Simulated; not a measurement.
Forms of PtS₂: one energy to predict

Computed with DFT PBE, scalar-relativistic, plane waves, PAW. Settings: cutoff 420 eV, Γ-centred meshes spaced at most about 0.3 Å⁻¹, and about 0.25 Å⁻¹ or finer for metals (2π included), Gaussian smearing. No spin polarisation.

Temperature and zero-point effects are left out. Rows are sorted by volume; energies count from the lowest form computed. Coordination counts S atoms around Pt (those within 1.25 times the shortest such distance or 1.15 times the sum of covalent radii). The table shows 7 of 10 forms computed.

```
row                           form    source  atoms  coordination  V (Å³/atom)  gap on mesh (eV)  ΔE (meV/atom)
  1                         I4/mcm  invented      6          Pt 8         16.7                 0            821
  2          rutile type, P4_2/mnm  invented      6          Pt 6         18.9                 0            346
  3                           Cmmm  invented      3          Pt 4         19.1                 0              ?
  4  2H molybdenite type, P6_3/mmc  invented      6          Pt 6         19.7                 0            572
  5                       P4_2/mmc  invented      6          Pt 4         22.6                 0            413
  6       anti-cuprite type, Pn-3m  invented      6          Pt 4         23.5                 0            824
  7     cadmium iodide type, P-3m1       COD      3          Pt 6         24.0              1.49              0
```

The cell of row 3:

```yaml
crystal:
  lattice:
    - [2.60165, -4.08535, 0.00000]
    - [2.60165, 4.08535, 0.00000]
    - [0.00000, 0.00000, 2.69187]
  atoms:
    - { symbol: Pt, position: [0.50000, 0.50000, 0.50000] }
    - { symbol: S, position: [0.00000, 0.50000, 0.50000] }
    - { symbol: S, position: [0.50000, 0.00000, 0.50000] }
```

Q: How far above the lowest form does the open row lie?

A: 0.69 eV/atom, which puts it above row 4 and below row 1. Counting S atoms around Pt, row 3 has Pt 4 and the lowest form (row 7) has Pt 6.

The lowest form is a structure that the Crystallography Open Database (COD) lists.

No dispersion correction is applied, so the spacing and binding between layers, chains or molecules are poorly described (P-3m1, P6_3/mmc), and this can change margins and order among such cells. These runs have no spin–orbit coupling, which can matter for Pt. Kohn–Sham gaps at this level usually fall short of measured ones. Cells relaxed within their symmetry can be saddle points. Some structure types and database cells were kept out of the candidates from the start, so a known form may be missing.
